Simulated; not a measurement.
## What moves the pressure of MgO?

```
CELL_PARAMETERS angstrom
0.00000 2.13515 2.13515
2.13515 0.00000 2.13515
2.13515 2.13515 0.00000
ATOMIC_POSITIONS crystal
Mg 0.00000 0.00000 0.00000
O 0.50000 0.50000 0.50000
```

Atoms are numbered in the order listed.

The structure is an experimental refinement, used without relaxation. It was measured hot, at 1305 K.

Theory: DFT, PBE, all-electron LAPW, scalar-relativistic.

Sampling and basis: a Γ-centred 11×11×11 k mesh, Fermi–Dirac smearing of 0.01 eV, basis error target 1 meV/atom, no spin polarisation.

In this reference run the pressure is -1.6 GPa (positive in compression). Each change below is made alone, on the same k mesh, with fractional coordinates held unless an atom is moved; x, y and z are the Cartesian axes.

(1) Order the changes by the shift of the pressure, most negative first.
A. volume scaled by 1.02
B. functional pbesol
C. functional lda
D. volume scaled by 0.98
E. no relativity
F. functional r2scan

## Answers

(1) C (-9.8 GPa), F (-5.5 GPa), B (-4.1 GPa), A (-2.7 GPa), E (+0.1 GPa), D (+3.0 GPa).

Run times: 7 timed runs behind this (inputs of 2 atoms) took 5 to 9.3 s of wall time each (median 7.3 s), on one thread of Arm Neoverse V1 (where recorded). Some hosts were shared, so the times are rough. The program was a development build.
